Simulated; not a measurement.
The system is YbB6.

```
Yb B
1.0
     4.14440    0.00000    0.00000
     0.00000    4.14440    0.00000
     0.00000    0.00000    4.14440
Yb B
1 6
Direct
  0.00000 0.00000 0.00000
  0.50000 0.50000 0.79300
  0.50000 0.50000 0.20700
  0.50000 0.79300 0.50000
  0.79300 0.50000 0.50000
  0.50000 0.20700 0.50000
  0.20700 0.50000 0.50000
```

Base run:

- Program: an electronic-structure code
- Functional: RPBE
- Potentials or basis: built-in PAW
- Cutoff: 420 eV (not typed: the program's choice for these potentials)
- k mesh: 5 × 5 × 5
- Occupations: fermi-dirac, width 0.05 eV
- Spin: collinear spin, ferromagnetic start
- Starting moments: [1.0, 0.0, 0.0, 0.0, 0.0, 0.0, 0.0] μB

Its results: band gap on the k mesh none (metal or under the smearing width); pressure 3.6 GPa; net moment 0.00 μB per cell; largest force 1.727 eV/Å.

Question: The run is repeated on the same cell with these changes: functional from RPBE to BLYP. What comes out?

Answer: Band gap on the k mesh none (metal or under the smearing width); pressure 2.7 GPa; net moment 0.00 μB per cell; largest force 1.565 eV/Å.

Caveats: spin-orbit coupling is left out, which moves the levels of the heavy elements; without U or exact exchange the f levels are misplaced, which can shift volumes; the PAW data sets come from PBE, with cores solved anew for the run's functional, which leaves a small shift of forces and pressure; forces of over 1 eV/Å show positions far from the minimum, so gaps and moduli don't describe the material at rest; the starting moments weren't kept.

Wall times with 7 atoms in the input: BLYP band structure, 3.9 s; RPBE band structure, 5.2 s. They ran on 4 threads of Arm Neoverse V2. Launch command: `dft run input.yaml --threads 4 --pin off --max-ram 11264MiB --backend cpu --events-out ev --progress --plain --runs-dir out`. Each time covers all that its run computed. The hosts were shared with other jobs. The program was a development build.
